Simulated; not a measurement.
# SnS: the effect of target pressure

The system is SnS.

```
Sn S
1.0
     0.00000    2.90000    2.90000
     2.90000    0.00000    2.90000
     2.90000    2.90000    0.00000
Sn S
1 1
Direct
  0.50000 0.50000 0.50000
  0.00000 0.00000 0.00000
```

Measurements of this composition are mostly on another form, of space group No. 62.

Alike in all runs:

```yaml
Program: an electronic-structure code
Task: relaxation of cell and atoms
Functional: PBEsol
Potentials_or_basis: all-electron LAPW, scalar-relativistic
Basis_error_allowed: 0.001 eV/atom
k_mesh: 8 × 8 × 8
Occupations: fermi-dirac, width 0.05 eV
Spin: no spin polarisation
```

Each run relaxes the cell or the atoms first.

```tsv
target pressure	relaxed volume (Å³/atom)
0 GPa	23.64
5 GPa	22.03
10 GPa	?
20 GPa	19.13
30 GPa	17.90
```

Q: What does the run with target pressure 10 GPa give?

A: Relaxed volume 20.83 Å³/atom.

Worked out: In Murnaghan's law V^(-B') rises as a straight line in P. The other rows fit best with B' = 3.6, V0 = 23.64 Å³/atom and B0 = 63 GPa, which gives 20.84 Å³/atom at 10 GPa, against the run's 20.83.

Caveats: the volume moved by over 15 % (some runs).

Timing: 5 timed runs behind this (PBEsol cell relaxation; inputs of 2 atoms) took 27 to 32 s of wall time each (median 28 s), on one thread of Arm Neoverse N1. The hosts were shared, so the times are rough. The program was a development build.
